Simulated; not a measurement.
**HgTe: equation of state with PBE**

Crystal: HgTe.

```
Hg Te
1.0
     0.00000    3.18000    3.18000
     3.18000    0.00000    3.18000
     3.18000    3.18000    0.00000
Hg Te
1 1
Direct
  0.00000 0.00000 0.00000
  0.50000 0.50000 0.50000
```

Measurements of this composition are mostly on another form, of space group No. 216.

```json
{
 "Program": "unnamed code",
 "Task": "equation of state",
 "Functional": "PBE",
 "Potentials or basis": "built-in PAW",
 "Cutoff": "420 eV",
 "Density cutoff": "1680 eV",
 "k mesh": "7 × 7 × 7",
 "Occupations": "fermi-dirac, width 0.05 eV",
 "Spin": "no spin polarisation"
}
```

```json
{
  "Equilibrium volume": "28.91 Å³/atom (rough: see the caveat)",
  "Bulk modulus": "47 GPa (rough)"
}
```

Energy against volume, from the lowest point:
| volume (Å³/atom) | energy (meV/atom) |
| --- | --- |
| 30.228 | 0.00 |
| 30.871 | 8.93 |
| 31.514 | 20.51 |
| 32.157 | 34.43 |
| 32.801 | 50.31 |
| 33.444 | 67.87 |
| 34.087 | 86.86 |

All runs of the series together: 13 s on 1 thread of Arm Neoverse V1 (shared host).

Caveat: the minimum lies near or beyond the end of the volumes run. The run has no spin-orbit coupling, so splittings on Hg, Te are missing.
